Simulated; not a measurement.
The system is CuO.

```
Cu O
1.0
     0.00000   -2.11656   -2.11656
    -2.11656    0.00000   -2.11656
     2.11656    2.11656   -4.23312
Cu O
2 2
Direct
  0.50389 0.47699 0.48801
  0.00389 0.97699 0.98801
  0.74611 0.77301 0.76199
  0.24611 0.27301 0.26199
```

The cell comes from a database or a generator and needn't be the stable form of this composition.

Below is the output of the program for this cell. Logs are shortened: lines on timing, memory, paths and dates and some standing lists are left out, and cuts for length are marked.

```text
Warning: RAYON_NUM_THREADS=2 ignored (pool sized by the plan → 2); use --threads N
Engine: dft, aarch64-unknown-linux-gnu
Pseudopotentials: kind: paw
Pseudopotential: Cu, paw, valence charge 19, recommended cutoff 420 eV (normal), Cu.paw
Pseudopotential: O, paw, valence charge 6, recommended cutoff 420 eV (normal), O.paw
Functional definition: PBE
  parameter kappa = 0.804
  parameter beta = 0.06672455060314922
  exchange = pbe_x(kappa = kappa, mu = beta*pi^2/3)
  correlation = pbe_c(beta = beta)
Crystal: 4 atoms, lattice volume = 37.927 Å³
Basis set: ecut = 420 eV, 707 PW (Γ), exchange–correlation on 48×48×72 points (8 copies of the dense FFT grid, shifted against one another)
Bands: 30, of which v1, the nominal top of the filled ones, is band 25 counted from 1 (24 counted from 0)
Symmetry: 2 space group operations
Space group: P1 (ITA 1), of the structure as read, at distance tolerance 3.4e-5 Å
k-points: 132 of 256 (time reversal used)
Non-local potential: Cu, projectors of the file, l = 0: 3, l = 1: 2, l = 2: 3, l = 3: 1
Non-local potential: O, projectors of the file, l = 0: 2, l = 1: 2, l = 2: 1
PAW form: soft (Blöchl's): semilocal exchange-correlation on the pseudo side does not see the compensation charge
PAW one-centre angular grid: Cu, 590 points (default); XC on 64 Gauss nodes
PAW one-centre angular grid: O, 110 points (default); XC on 64 Gauss nodes
Initial density: superposition of atomic densities (neutral atoms: chi_scale 0, normalization atom), corrected by the library's trained network
Initial wavefunctions: pseudopotential atomic-orbital guess
Functional: x = pbe(κ = 0.804, μ = 0.2195149727645171), c = pbe(β = 0.06672455060314922)
SCF iter   1: F=—  HF=-14381.632737 eV  |F-HF|=—  |Δ(HF+E_count)|=         —  Δρ=2.54e-3  dr2=9.96e-4  ethr=1.77e-3  ⟨swp⟩=5.3  Hψ=13221  notcnv=0
preconditioner: auto → Kerker (q_TF=auto, 2.857 Å⁻¹)  [metal: Δε(μ)=0.047 eV  Ē_g=11.518 eV  σ=0.050 eV  W_gap=0.23  n_scr=16 (ndim 8)  ℏωp=35.2 eV  f_vac=0.000  D(μ)=2.84/eV (n_scr^D=28)]
SCF iter   2: F=—  HF=-14381.633221 eV  |F-HF|=—  |Δ(HF+E_count)|=   4.84e-4  Δρ=1.23e-3  dr2=2.46e-4  ethr=1.99e-6  ⟨swp⟩=2.0  Hψ=7446  notcnv=0
SCF iter   3: F=—  HF=-14381.633291 eV  |F-HF|=—  |Δ(HF+E_count)|=   6.93e-5  Δρ=2.51e-4  dr2=1.95e-5  ethr=4.93e-7  ⟨swp⟩=2.1  Hψ=6109  notcnv=0
SCF iter   4: F=—  HF=-14381.633305 eV  |F-HF|=—  |Δ(HF+E_count)|=   1.41e-5  Δρ=1.06e-4  dr2=2.38e-6  ethr=3.89e-8  ⟨swp⟩=2.6  Hψ=6102  notcnv=0
SCF iter   5: F=—  HF=-14381.633305 eV  |F-HF|=—  |Δ(HF+E_count)|=   1.69e-7  Δρ=4.49e-5  dr2=4.11e-7  ethr=4.76e-9  ⟨swp⟩=2.6  Hψ=7475  notcnv=0
SCF iter   6: F=-14381.633305 eV  HF=-14381.633305 eV  |F-HF|=1.75e-8  |Δ(HF+E_count)|=   1.14e-7  Δρ=1.11e-5  dr2=4.21e-8  ethr=2.00e-10  ⟨swp⟩=5.3  Hψ=16700  notcnv=0
SCF 1 converged in 6 iterations: F = -14381.633305 eV  dr2 = 4.21e-8
  greatest PAW one-centre occupation: 1.000 electrons in one spin orbital (limit 2), on the Cu atom at site 1 (counted from 0), in its partial waves of l = 0
SCF converged after 6 iterations
Free energy (F): -14381.633305 eV
Harris-Foulkes:  -14381.633305 eV  (|F-HF|=1.75e-8)
Internal energy: -14381.608482 eV  (E = F + TS)
E sigma→0 (E₀):  -14381.620894 eV
Entropy (-TS):   -0.024822 eV (-6.206 meV/atom)
Fermi energy:    13.237806 eV
--- Per-component energies (eV) ---
  E_band       = -787.833875
  E_kinetic    = 942.229501
  E_local      = -9218.735721  (includes V_loc(G=0)·N_el)
  E_nonlocal   = 886.718150
  E_hartree    = 3999.278314
  E_xc         = -323.194169
  E_vxc        = -414.925148  (∫ρ·V_xc dr)
  E_paw        = -3645.679462  (= ΣΔE_a)
  E_vpaw       = -981.663896  (= ΣTr[D̂ρ^β])
  E_aug_tail   = 0.005194  (compensation charges beyond the density's cutoff)
  E_ewald      = -7022.230289
  E_smearing   = -0.024822  (= −TS)
  E_closure    = 0.000000  (closes the sum)
  Σ components = -14381.633305   (vs F -14381.633305, Δ=0.00e0)
--- Forces (eV/Å), atoms counted from 1 ---
  atom   1  Cu    -0.23407040     0.31831383    -1.17147733
  atom   2  Cu    -0.23407040     0.31831383    -1.17147733
  atom   3  O      0.23407211    -0.31830904     1.17145722
  atom   4  O      0.23407211    -0.31830904     1.17145722
  max |Σ_I F_I| component: 4.02e-5 eV/Å
--- Stress (GPa, compression-positive) ---
        2.709936       0.188098      -0.714416
        0.188098       2.921138       1.127292
       -0.714418       1.127296      11.023365
  P = ⅓ Tr σ = 5.5515 GPa (55.515 kbar)
--- Band table (eV; the first three rows and the last of 132) ---
  k-point 0: bands = ["-98.9688", "-98.9677", "-56.3832", "-56.3761", "-56.3517", "-56.3411", "-56.3330", "-56.3300", "-6.4555", "-5.1855", "5.6523", "8.1313", "8.3036", "9.6864", "9.9558", "9.9970", "10.7197", "10.9189", "11.3055", "11.3381", "11.5790", "11.6463", "11.7619", "12.0454", "13.7421", "13.8974", "14.5491", "19.0498", "22.6104", "26.9982"]
  k-point 1: bands = ["-98.9687", "-98.9678", "-56.3820", "-56.3771", "-56.3503", "-56.3427", "-56.3326", "-56.3306", "-6.2935", "-5.4010", "6.1649", "8.3097", "8.4936", "8.9171", "9.5014", "9.8219", "10.7680", "10.8669", "11.2018", "11.2048", "11.2400", "11.6043", "12.2341", "12.4747", "13.5795", "13.6885", "15.6072", "18.6250", "23.2426", "27.5569"]
  k-point 2: bands = ["-98.9683", "-98.9683", "-56.3794", "-56.3794", "-56.3466", "-56.3466", "-56.3316", "-56.3316", "-5.8733", "-5.8733", "7.4599", "7.4599", "8.8110", "8.8110", "9.0437", "9.0437", "10.9695", "10.9695", "11.0198", "11.0198", "11.3220", "11.3220", "13.0320", "13.0320", "13.1590", "13.1590", "17.3342", "17.3342", "25.1874", "25.1874"]
  k-point 131: bands = ["-98.9675", "-98.9675", "-56.3875", "-56.3875", "-56.3483", "-56.3483", "-56.3357", "-56.3357", "-5.1342", "-5.1342", "6.6280", "6.6280", "8.0337", "8.0337", "8.7434", "8.7434", "10.8765", "10.8765", "11.4015", "11.4015", "11.6216", "11.6216", "12.4779", "12.4779", "12.7689", "12.7689", "20.2796", "20.2796", "22.8353", "22.8353"]
```

Question: What input gives this log?

Answer: Single point with PBE, no spin polarisation. The files as run (others can give the same):

input.yaml
```yaml
crystal:
  lattice:
    - [0.0, -2.11656, -2.11656]
    - [-2.11656, 0.0, -2.11656]
    - [2.11656, 2.11656, -4.23312]
  atoms:
    - { symbol: Cu, position: [0.50388754, 0.47698801, 0.4880064] }
    - { symbol: Cu, position: [0.00388754, 0.97698801, 0.9880064] }
    - { symbol: O, position: [0.74611246, 0.77301199, 0.7619936] }
    - { symbol: O, position: [0.24611246, 0.27301199, 0.2619936] }
hamiltonian:
  xc: pbe
  pseudopotentials: { kind: paw }
kpoints:
  mp_grid: { grid: [8, 8, 4] }
scf:
  occupations: { method: fermi_dirac, width: 0.05 }
output:
  forces: true
  stress: true
  eigenvalues: true
```

Potentials or basis: built-in PAW.
Run with:
```console
$ dft run input.yaml --threads 2 --pin off --max-ram 5632MiB --backend cpu --events-out ev --progress --plain --runs-dir out
```

Caveat: the pressure holds a Pulay correction of +0.8 GPa for the finite cutoff; the run has no spin polarisation; semilocal functionals often make such compounds metallic where correlation or magnetic order opens a gap, which also shifts bond lengths; forces of over 1 eV/Å show positions far from the minimum, so gaps and moduli don't describe the material at rest.

The PBE single point behind this (4 atoms in its input) took 6.2 s of wall time on 2 threads of Arm Neoverse V1, with a peak memory of 0.37 GiB. The host was shared, so the time is rough. The program was a development build.
